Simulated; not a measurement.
The system is ZrSiS.

```
Zr S Si
1.0
     3.54400    0.00000    0.00000
     0.00000    3.54400    0.00000
     0.00000    0.00000    8.05500
Zr S Si
2 2 2
Cartesian
  1.7720 0.0000 5.8600
  0.0000 1.7720 2.1950
  1.7720 0.0000 3.0448
  0.0000 1.7720 5.0102
  1.7720 1.7720 0.0000
  0.0000 0.0000 0.0000
```

| Property | Result |
| --- | --- |
| Program | unnamed code |
| Task | relaxation of cell and atoms |
| Functional | LDA |
| Potentials or basis | built-in PAW |
| Cutoff | 420 eV (not typed: the program's choice for these potentials) |
| k mesh | 8 × 8 × 4 |
| Occupations | fermi-dirac, width 0.05 eV |
| Spin | no spin polarisation |

At the start: volume 16.86 Å³/atom.

Question: Where does the relaxation end?

Answer: It ends after 5 steps and the volume is 16.26 Å³/atom (-3.5 %); space group P4/nmm (No. 129, to 0.05 Å).

Step by step:
| step | energy change (eV) | largest force (eV/Å) | volume (Å³) |
| --- | --- | --- | --- |
| 1 | 0.0000 | 0.2429 | 101.17 |
| 2 | -0.0623 | 0.0589 | 97.86 |
| 3 | -0.0630 | 0.0435 | 97.50 |
| 4 | -0.0633 | 0.0043 | 97.58 |
| 5 | -0.0626 | 0.0043 | 97.58 |

Final structure:
```
Zr S Si
1.0
     3.49674    0.00000    0.00000
     0.00000    3.49674    0.00000
     0.00000    0.00000    7.98076
Zr S Si
2 2 2
Cartesian
  1.7484 0.0000 5.8165
  0.0000 1.7484 2.1643
  1.7484 0.0000 3.0315
  0.0000 1.7484 4.9493
  1.7484 1.7484 0.0000
  0.0000 0.0000 0.0000
```

Caveat: the plane-wave basis is chosen anew once the cell has moved, so the energies of steps on either side of that aren't comparable; the PAW data sets come from PBE, with cores solved anew for the run's functional, which leaves a small shift of forces and pressure.

Cost: the LDA cell relaxation behind this (6 atoms in its input) took 32 s on 2 threads of Intel Xeon at 2.7 GHz, with a peak memory of 0.47 GiB. The command was `dft run input.yaml --threads 2 --pin off --max-ram 5632MiB --backend cpu --events-out ev --progress --plain --runs-dir out`. The host was shared, so the time is rough. The program was a development build.
